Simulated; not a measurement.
## Two inputs for KAlH4

Cell: an entry of the Crystallography Open Database (COD; perhaps a calculated or model structure).

Space group Pnma (No. 62); a = 9.0090, b = 5.7670, c = 7.3990 Å.

```csv
site,Wyckoff,site symmetry,x,y,z
K,4c,.m.,0.1778,0.2500,0.1621
Al,4c,.m.,0.5663,0.2500,0.8184
H9,8d,1,0.4194,0.9810,0.3127
H17,4c,.m.,0.7055,0.2500,0.9623
H21,4c,.m.,0.4034,0.2500,0.9184
```

One atom of each set is listed.

Reference run. Method: Kohn–Sham DFT, PBE, plane waves and PAW, scalar-relativistic, 420 eV cutoff, Γ-centred 3×5×4 k-points, Fermi–Dirac smearing 0.02 eV.

Task: The input is changed as follows: `kpoints.mp_grid.grid`: [3, 5, 4] → [1, 2, 1]; `magnetization`: not typed → {spin_polarized: true}. What happens to V_zz (10²¹ V/m²) and η?

Result: 

```
site  V_zz reference  η reference  V_zz changed  η changed
   K            0.54         0.78          0.79       0.68
  Al           -0.49         0.40         -0.45       0.37
  H9            0.79         0.04          0.79       0.04
 H17            0.83         0.03          0.83       0.04
 H21            0.92         0.01          0.93       0.01
```

The largest change of V_zz is on K, from 0.54 to 0.79. In per cent, |V_zz| changes by +48 on K, 0 on H (all sites that start above 0.5). On K V_xx and V_yy change places (or their axes turn by over 50°), so the two values of η hide a larger change. SCF iterations: 6 and 8. New warnings: no starting moments. In the changed run the k-mesh is coarser than the standard one, so its values aren't converged ones.

Of two timed runs behind this (inputs of 24 atoms), the shorter took 7.3 s of wall time and the longer 36 s, on one thread of Arm Neoverse V1. Launch command: `dft run input.yaml --threads 1 --pin off --max-ram 2560MiB --backend cpu --events-out ev --progress --plain --runs-dir out`. The hosts were shared, and the program was a development build.
